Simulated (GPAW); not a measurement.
# MnIr (R-3m) in GPAW: a series of runs

Aim: see how the results for MnIr move with the level of theory and the settings. Levels: PBEsol, LDA. Tasks: band structure.

All numbers are computed with GPAW 26.7.0; they aren't measurements. Logs are shortened: lines on timing, memory, paths and dates and some standing lists are left out, and cuts for length are marked. The log counts tension as positive stress, the text compression.

## (1) The structure

Symmetry: R-3m, No. 166, trigonal system. Conventional cell: a = 2.649 Å, b = 2.649 Å, c = 12.720 Å, α = 90.00°, β = 90.00°, γ = 120.00°. Ir (site symmetry -3m) is surrounded by 6 Mn at 2.61 Å and 6 Ir at 2.65 Å. Around Mn (site symmetry -3m) lie 6 Ir at 2.61 Å and 6 Mn at 2.65 Å.

The cell comes from a database or a generator and needn't be the stable form of this composition.

## (2) Band structure, PBEsol, collinear spin, ferromagnetic start

The input, run.py:

```python
from ase import Atoms
from ase.dft.bandgap import bandgap
from ase.io import write
from ase.units import GPa
from gpaw import GPAW, PW, setup_paths

setup_paths.insert(0, '.')

atoms = Atoms(['Ir', 'Mn'],
              cell=[[1.3245967099, 0.764756267, 4.2398614195],
                    [-1.3245967099, 0.764756267, 4.2398614195],
                    [0.0, -1.5295125341, 4.2398614195]],
              scaled_positions=[[0.0, 0.0, 0.0],
                                [0.5, 0.5, 0.5]],
              pbc=True)
atoms.set_initial_magnetic_moments([0.6, 4.0])

calc = GPAW(mode=PW(600),
            xc='PBEsol',
            kpts={'size': (8, 8, 8), 'gamma': True},
            occupations={'name': 'fermi-dirac', 'width': 0.05},
            nbands=28,
            convergence={'density': 1e-05, 'energy': 1e-05},
            maxiter=150,
            txt='gpaw.txt')
atoms.calc = calc
energy = atoms.get_potential_energy()
forces = atoms.get_forces()
stress = atoms.get_stress()
calc.write('gs.gpw')
write('result.traj', atoms)
print(f'Energy: {energy:.6f} eV')
print('Forces (eV/A):')
print(forces.round(4))
print('Stress (GPa):', (stress / GPa).round(3))
print('Moments:', calc.get_magnetic_moments().round(3))
print('Fermi level:', round(calc.get_fermi_level(), 4), 'eV')
print(f'Gap: {bandgap(calc)[0]:.4f} eV, direct: {bandgap(calc, direct=True)[0]:.4f} eV')

path = atoms.cell.bandpath('GLB1,BZGX,QFP1Z,LP', npoints=60, eps=1e-4)
bs_calc = calc.fixed_density(kpts=path, symmetry='off', nbands=39,
                             convergence={'bands': 'CBM+6.0', 'eigenstates': 1e-6}, txt='bands.txt')
bs = bs_calc.band_structure()
bs.write('bs.json')
print(f'Gap on the path: {bandgap(bs_calc)[0]:.4f} eV')
```

Potentials or basis: PAW data sets generated in the run's folder for this functional, pw.

Launch:

```sh
$ gpaw-setup -f PBEsol Ir Mn
$ OMP_NUM_THREADS=1 python run.py
```

gpaw.txt:

```text
__  _  _
 | _ |_)|_||  |
 |__||  | ||/\| - 26.7.0

Input parameters:
  mode=PW(ecut=600.0),
  convergence={'density': 1e-05, 'energy': 1e-05},
  kpts=MonkhorstPack(size=(8, 8, 8), gamma=True),
  maxiter=150,
  nbands=28,
  occupations=Occupations(name='fermi-dirac', width=0.05),
  xc=XC(name='PBEsol')

Diagonalizing LCAO Hamiltonian
Converting LCAO to pw mode

       Mn

       Ir

Atoms  # Å, Bohr magnetons
|   | symbol |        x |         y |        z |    initial magnetic moments |
|---|--------|----------|-----------|----------|-----------------------------|
| 0 |     Ir | 0.000000 |  0.000000 | 0.000000 | ( 0.0000,  0.0000,  0.6000) |
| 1 |     Mn | 0.000000 | -0.000000 | 6.359792 | ( 0.0000,  0.0000,  4.0000) |

Unit cell  # Å
| periodic |         x |         y |        z |  lengths |    angles |
|----------|-----------|-----------|----------|----------|-----------|
|      yes |  1.324597 |  0.764756 | 4.239861 | 4.507309 | 34.180480 |
|      yes | -1.324597 |  0.764756 | 4.239861 | 4.507309 | 34.180480 |
|      yes |  0.000000 | -1.529513 | 4.239861 | 4.507309 | 34.180480 |

Number of symmetries: 12
Symmetry operations  # r_c * U_cc + t_c -> r_c
|    | kind |            matrix            |
|----|------|------------------------------|
|  0 |  E   |  1, 0, 0,  0, 1, 0,  0, 0, 1 |
|  1 |  σ   |  1, 0, 0,  0, 0, 1,  0, 1, 0 |
|  2 |  σ   |  0, 1, 0,  1, 0, 0,  0, 0, 1 |
|  3 |  C3  |  0, 1, 0,  0, 0, 1,  1, 0, 0 |
|  4 |  C3  |  0, 0, 1,  1, 0, 0,  0, 1, 0 |
|  5 |  σ   |  0, 0, 1,  0, 1, 0,  1, 0, 0 |
|  6 |  C2  |  0, 0,-1,  0,-1, 0, -1, 0, 0 |
|  7 |  S6  |  0, 0,-1, -1, 0, 0,  0,-1, 0 |
|  8 |  S6  |  0,-1, 0,  0, 0,-1, -1, 0, 0 |
|  9 |  C2  |  0,-1, 0, -1, 0, 0,  0, 0,-1 |
| 10 |  C2  | -1, 0, 0,  0, 0,-1,  0,-1, 0 |
| 11 |  i   | -1, 0, 0,  0,-1, 0,  0, 0,-1 |

BZ-sampling:
  Number of BZ points: 512
  Number of IBZ points: 65

  Monkhorst-Pack size: [8, 8, 8]
  Monkhorst-Pack shift: [0.0625, 0.0625, 0.0625]

K-points  # in reciprocal-cell coordinates
|     |                                coordinates |     weight |
|-----|--------------------------------------------|------------|
|   0 | (  0.00000000,   0.00000000,   0.00000000) | 0.00195312 |
|   1 | (  0.12500000,   0.00000000,  -0.12500000) | 0.01171875 |
|   2 | (  0.12500000,   0.00000000,   0.00000000) | 0.01171875 |
|   3 | (  0.12500000,   0.12500000,  -0.12500000) | 0.01171875 |
|   4 | (  0.12500000,   0.12500000,   0.00000000) | 0.01171875 |
|   5 | (  0.12500000,   0.12500000,   0.12500000) | 0.00390625 |
|   6 | (  0.25000000,  -0.12500000,  -0.12500000) | 0.01171875 |
|   7 | (  0.25000000,   0.00000000,  -0.25000000) | 0.01171875 |
|   8 | (  0.25000000,   0.00000000,  -0.12500000) | 0.02343750 |
|   9 | (  0.25000000,   0.00000000,   0.00000000) | 0.01171875 |
| ... |                                            |            |
|  64 | (  0.50000000,   0.50000000,   0.50000000) | 0.00195312 |

Plane wave coefficients: 874
Cutoff: 600.0 eV

Spin-components: 2 (collinear spins)
Bands:           28
Projectors:      12
Spin-degeneracy: 1
Datatype:        complex128

Parallelization:
  kpt:    1
  domain: 1
  band:   1

Density:
  Valence electrons: 30.0
  Components: 2
  Grid points: [27 27 27]
  Charge: 0.0  # |e|

Potential:
  Grid points: [27 27 27]

species:
  Ir:
    name:    Iridium
    Z:       77.0
    valence: 15
    core:    62
    charge:  0.0  # [|e|]
    compensation charges:
      type: gauss
      rc: 0.40  # [Å]
      lmax: 2
    cutoffs:
      filter: 2.40  # [Å]
      core: 2.36  # [Å]
    projectors
    | kind |    occ | energy [eV] | rcut [Å] |
    |------|--------|-------------|----------|
    |   6s |  2.000 |      -6.350 |    1.296 |
    |   5p |  6.000 |     -54.763 |    1.328 |
    |   6p |  0.000 |      -1.184 |    1.328 |
    |   5d |  7.000 |      -7.197 |    1.286 |
    |    s |        |      20.861 |    1.296 |
    |    d |        |      20.014 |    1.286 |

    Using partial waves for Ir as LCAO basis

  Mn:
    name:    Manganese
    Z:       25.0
    valence: 15
    core:    10
    charge:  0.0  # [|e|]
    compensation charges:
      type: gauss
      rc: 0.38  # [Å]
      lmax: 2
    cutoffs:
      filter: 2.14  # [Å]
      core: 0.86  # [Å]
    projectors
    | kind |    occ | energy [eV] | rcut [Å] |
    |------|--------|-------------|----------|
    |   3s |  2.000 |     -85.624 |    1.275 |
    |   4s |  2.000 |      -5.124 |    1.275 |
    |   3p |  6.000 |     -54.486 |    1.281 |
    |   4p |  0.000 |      -1.348 |    1.281 |
    |   3d |  5.000 |      -6.794 |    1.138 |
    |    d |        |      20.417 |    1.138 |

    Using partial waves for Mn as LCAO basis

Reference energy: -515831.194500  # eV

eigensolver:
  PPCG
  Converge bands: occupied
  niter=2

density mixing:
  MSR1-Mixer
  Pratt-step length: 0.05
  Maximum mixing coefficient: 0.75
  Old densities: 10
  SVD Regularization: 0.005
  Good broyden scale: 1.0
  Trust region scale: 1.0
  Backstep threshold: 4.0
  History deletion threshold: 6.0
  Fourier metric: weight=20.0, sigma=0.015

occupation numbers:
  Fermi-Dirac:
    width: 0.0500  # eV

poisson solver:
  ecut: 4800.0  # eV

xc functional:
  name: PBEsol with 2 nearest neighbor stencil

convergence criteria:
- Maximum integral of absolute [dens]ity change: 1e-05 electrons / valence electron
- Maximum [total energy] change in last 3 cyles: 1e-05 eV / valence electron
- Maximum integral of absolute [eigenst]ate change: 4e-08 eV^2 / valence electron
maximum number of iterations: 150

SCF iterations
|iter     | |      energy | eigst |  dens |  magmom |
|---------|-|-------------|-------|-------|---------|
|iter:   1| |  -20.757249 | +0.18 |       |  +4.6049|
|iter:   2| |  -20.488729 | -2.54 | -0.96 |  +4.5175|
|iter:   3| |  -20.417196 | -2.89 | -1.09 |  +4.2288|
|iter:   4| |  -20.515206 | -2.68 | -1.24 |  +3.6671|
|iter:   5| |  -20.643716 | -2.88 | -1.49 |  +2.9730|
|iter:   6| |  -20.747608 | -2.79 | -1.66 |  +1.9309|
|iter:   7| |  -20.794326 | -3.12 | -1.67 |  +1.8964|
|iter:   8| |  -20.985400 | -3.08 | -1.85 |  +1.2958|
|iter:   9| |  -20.839755 | -3.27 | -1.49 |  +1.3754|
|iter:  10| |  -20.861309 | -3.98 | -2.17 |  +1.1533|
|iter:  11| |  -20.845973 | -4.15 | -1.95 |  +1.1946|
|iter:  12| |  -20.846429 | -5.50 | -2.84 |  +1.2079|
|iter:  13| |  -20.846865 | -5.42 | -3.10 |  +1.1984|
|iter:  14| |  -20.846911 | -6.24 | -3.58 |  +1.1911|
|iter:  15| |  -20.846902c| -6.91 | -3.88 |  +1.1866|
|iter:  16| |  -20.846901c| -7.84c| -4.47 |  +1.1878|
|iter:  17| |  -20.846898c| -8.21c| -4.68 |  +1.1869|
|iter:  18| |  -20.846898c| -8.62c| -5.06c|  +1.1872|

Converged in 18 steps
Energy contributions relative to reference atoms: (reference = -515831.194500)

Energy contributions:
  Kinetic:          -0.850474
  Coulomb:          -0.254390
  Zero:             -0.014395
  External:          0.000000
  Xc:              -19.720830
  Entropy:          -0.013617
  Spinorbit:         0.000000
  ----------------------------
  Free energy:     -20.853707
  Extrapolated:    -20.846898

dipole moment: (0.000000, 0.000000, -46.476146)  # |e|*Ang

Total magnetic moment: (0.000000, 0.000000, 1.187167)

Local magnetic moments
|        x |        y |         z |
|----------|----------|-----------|
| 0.000000 | 0.000000 | -0.025383 |  # Ir   0
| 0.000000 | 0.000000 |  1.165702 |  # Mn   1

Fermi level: 12.479
Eigenvalues  # (at kpt = [0.000, 0.000, 0.000])
| band index |      eig [eV] | occ [0-1] |      eig [eV] | occ [0-1] |
|------------|---------------|-----------|---------------|-----------|
|          0 |       -67.136 |     1.000 |       -65.841 |     1.000 |
|        ... |               |           |               |           |
|          8 |         5.818 |     1.000 |         5.928 |     1.000 |
|          9 |         8.682 |     1.000 |         8.766 |     1.000 |
|         10 |         8.682 |     1.000 |         8.766 |     1.000 |
|         11 |        10.339 |     1.000 |        10.778 |     1.000 |
|         12 |        10.339 |     1.000 |        10.778 |     1.000 |
|         13 |        10.417 |     1.000 |        11.072 |     1.000 |
|         14 |        11.888 |     1.000 |        12.420 |     0.768 |
|         15 |        11.888 |     1.000 |        12.987 |     0.000 |
|         16 |        12.278 |     0.982 |        12.987 |     0.000 |
|         17 |        13.502 |     0.000 |        14.268 |     0.000 |
|         18 |        13.502 |     0.000 |        14.268 |     0.000 |
|         19 |        20.562 |     0.000 |        20.923 |     0.000 |
|         20 |        27.253 |     0.000 |        27.265 |     0.000 |
|         21 |        30.039 |     0.000 |        30.005 |     0.000 |
|         22 |        33.208 |     0.000 |        33.484 |     0.000 |
|         23 |        33.208 |     0.000 |        33.484 |     0.000 |
|        ... |               |           |               |           |
|         27 |        38.812 |     0.000 |        39.230 |     0.000 |

No gap
No difference between direct/indirect transitions

Forces  # eV/Ang
|        x |       y |        z |
|----------|---------|----------|
|  0.00000 | 0.00000 |  0.00000 |  # Ir   0
| -0.00000 | 0.00000 | -0.00000 |  # Mn   1

Stress tensor  # eV/Ang^3
|        x |        y |        z |
|----------|----------|----------|
| 0.060839 | 0.000000 | 0.000000 |
| 0.000000 | 0.060839 | 0.000000 |
| 0.000000 | 0.000000 | 0.032480 |

# Writing to gs.gpw (mode='')
```

It took 2.6 min on 1 thread of AMD EPYC 9R45 (Zen 5), shared host; peak memory 0.37 GiB.

Results:

| Quantity | Value |
| --- | --- |
| Free energy | -20.8537 eV |
| Pressure | -8.2 GPa |
| Band gap along the path | none (metal or under the smearing width) |
| Net moment | 1.19 μB per cell |
| Site moments | Ir -0.03; Mn +1.17 μB |

Levels at the corners of the path, in eV from the Fermi level:
Spin up:
| point | band 12 | band 13 | band 14 | band 15 | band 16 | band 17 | band 18 | band 19 |
| --- | --- | --- | --- | --- | --- | --- | --- | --- |
| Γ | -2.14 | -2.14 | -2.06 | -0.59 | -0.59 | -0.20 | 1.02 | 1.02 |
| L | -3.06 | -1.91 | -1.65 | -0.94 | 0.69 | 1.48 | 3.04 | 4.66 |
| B1 | -3.81 | -1.85 | -0.91 | -0.90 | 0.62 | 0.86 | 5.61 | 5.77 |
| B | -3.81 | -1.85 | -0.91 | -0.90 | 0.62 | 0.86 | 5.61 | 5.77 |
| Z | -3.55 | -2.20 | -1.37 | -1.37 | -0.56 | -0.56 | -0.47 | -0.47 |
| Γ | -2.14 | -2.14 | -2.06 | -0.59 | -0.59 | -0.20 | 1.02 | 1.02 |
| X | -3.95 | -1.88 | -1.05 | -0.71 | 0.49 | 0.82 | 5.58 | 5.67 |
| Q | -3.95 | -1.88 | -1.05 | -0.71 | 0.49 | 0.82 | 5.58 | 5.67 |
| F | -2.22 | -0.46 | 0.57 | 0.85 | 1.02 | 1.47 | 1.62 | 2.22 |
| P1 | -2.52 | -1.32 | 0.25 | 0.49 | 0.76 | 1.45 | 1.93 | 2.63 |
| Z | -3.55 | -2.20 | -1.37 | -1.37 | -0.56 | -0.56 | -0.47 | -0.47 |
| L | -3.06 | -1.91 | -1.65 | -0.94 | 0.69 | 1.48 | 3.04 | 4.66 |
| P | -2.52 | -1.32 | 0.25 | 0.49 | 0.76 | 1.45 | 1.93 | 2.63 |
Spin down:
| point | band 12 | band 13 | band 14 | band 15 | band 16 | band 17 | band 18 | band 19 |
| --- | --- | --- | --- | --- | --- | --- | --- | --- |
| Γ | -1.70 | -1.70 | -1.41 | -0.06 | 0.51 | 0.51 | 1.79 | 1.79 |
| L | -2.30 | -1.66 | -1.13 | 0.33 | 1.48 | 1.87 | 3.75 | 4.77 |
| B1 | -3.79 | -1.15 | 0.04 | 0.17 | 1.36 | 1.52 | 6.04 | 6.09 |
| B | -3.79 | -1.15 | 0.04 | 0.17 | 1.36 | 1.52 | 6.04 | 6.09 |
| Z | -3.54 | -1.46 | -0.58 | -0.58 | -0.38 | -0.38 | 0.89 | 0.89 |
| Γ | -1.70 | -1.70 | -1.41 | -0.06 | 0.51 | 0.51 | 1.79 | 1.79 |
| X | -3.93 | -1.19 | -0.05 | 0.38 | 1.16 | 1.49 | 5.86 | 6.13 |
| Q | -3.93 | -1.19 | -0.05 | 0.38 | 1.16 | 1.49 | 5.86 | 6.13 |
| F | -1.32 | -0.34 | 1.38 | 1.78 | 1.89 | 2.03 | 2.06 | 2.36 |
| P1 | -1.66 | -0.98 | 0.73 | 1.31 | 1.63 | 1.88 | 2.60 | 2.95 |
| Z | -3.54 | -1.46 | -0.58 | -0.58 | -0.38 | -0.38 | 0.89 | 0.89 |
| L | -2.30 | -1.66 | -1.13 | 0.33 | 1.48 | 1.87 | 3.75 | 4.77 |
| P | -1.66 | -0.98 | 0.73 | 1.31 | 1.63 | 1.88 | 2.60 | 2.95 |

Caveat: spin-orbit coupling is left out, which moves the levels of the heavy elements; the moment fell far below its start of 4 μB, so a state of higher moment may lie lower in energy; the program warned that so skewed a cell can give wrong results.

## (3) Band structure, LDA, collinear spin, ferromagnetic start

run.py, as its differences from that of step 2:

```diff
@@ -4,5 +4,3 @@
 from ase.units import GPa
-from gpaw import GPAW, PW, setup_paths
-
-setup_paths.insert(0, '.')
+from gpaw import GPAW, PW
 
@@ -18,3 +16,3 @@
 calc = GPAW(mode=PW(600),
-            xc='PBEsol',
+            xc='LDA',
             kpts={'size': (8, 8, 8), 'gamma': True},
```

Potentials or basis: the program's PAW data sets (release 1.2.1) made for this functional, pw.

Launch:

```sh
$ OMP_NUM_THREADS=1 python run.py
```

Wall time 2.3 min (1 thread of AMD EPYC 9R45 (Zen 5), shared host); peak memory 0.37 GiB.

The run converged. Its results:

```yaml
Free_energy: -21.8064 eV
Pressure: -16.8 GPa
Band_gap_along_the_path: none (metal or under the smearing width)
Net_moment: 1.02 μB per cell
Site_moments: Ir -0.01; Mn +0.99 μB
```

Stress tensor (GPa, compression positive):
```
-18.07   0.00   0.00
  0.00 -18.07   0.00
  0.00   0.00 -14.35
```

Levels at the corners of the path, in eV from the Fermi level:
Spin up:
```csv
point,band 12,band 13,band 14,band 15,band 16,band 17,band 18,band 19
Γ,-2.09,-2.09,-2.02,-0.44,-0.44,-0.10,1.08,1.08
L,-2.98,-1.84,-1.63,-0.78,0.81,1.48,3.13,4.70
B1,-3.79,-1.78,-0.78,-0.77,0.69,0.90,5.70,5.80
B,-3.79,-1.78,-0.78,-0.77,0.69,0.90,5.70,5.80
Z,-3.54,-2.14,-1.27,-1.27,-0.55,-0.55,-0.33,-0.32
Γ,-2.09,-2.09,-2.02,-0.44,-0.44,-0.10,1.08,1.08
X,-3.92,-1.81,-0.92,-0.56,0.54,0.87,5.61,5.76
Q,-3.92,-1.81,-0.92,-0.56,0.54,0.87,5.61,5.76
F,-2.11,-0.36,0.73,0.93,1.08,1.52,1.63,2.30
P1,-2.40,-1.24,0.31,0.65,0.82,1.46,2.02,2.69
Z,-3.54,-2.14,-1.27,-1.27,-0.55,-0.55,-0.33,-0.32
L,-2.98,-1.84,-1.63,-0.78,0.81,1.48,3.13,4.70
P,-2.40,-1.24,0.31,0.65,0.82,1.46,2.02,2.69
```
Spin down:
```
point  band 11  band 12  band 13  band 14  band 15  band 16  band 17  band 18  band 19
    Γ    -3.71    -1.71    -1.71    -1.43     0.04     0.38     0.38     1.70     1.70
    L    -3.10    -2.34    -1.63    -1.18     0.19     1.49     1.75     3.72     4.80
   B1    -4.06    -3.76    -1.16    -0.07     0.04     1.33     1.46     6.04     6.12
    B    -4.06    -3.76    -1.16    -0.07     0.04     1.33     1.46     6.04     6.12
    Z    -3.54    -3.54    -1.48    -0.55    -0.55    -0.45    -0.45     0.71     0.71
    Γ    -3.71    -1.71    -1.71    -1.43     0.04     0.38     0.38     1.70     1.70
    X    -4.06    -3.90    -1.20    -0.16     0.23     1.14     1.44     5.85     6.15
    Q    -4.06    -3.90    -1.20    -0.16     0.23     1.14     1.44     5.85     6.16
    F    -2.59    -1.41    -0.24     1.38     1.70     1.73     2.00     2.01     2.43
   P1    -2.39    -1.73    -0.93     0.74     1.30     1.52     1.79     2.58     2.97
    Z    -3.54    -3.54    -1.48    -0.55    -0.55    -0.45    -0.45     0.71     0.71
    L    -3.10    -2.34    -1.63    -1.18     0.19     1.49     1.75     3.72     4.80
    P    -2.39    -1.73    -0.93     0.74     1.30     1.52     1.79     2.58     2.97
```

Caveat: spin-orbit coupling is left out, which moves the levels of the heavy elements; the moment fell far below its start of 4 μB, so a state of higher moment may lie lower in energy; the program warned that so skewed a cell can give wrong results.
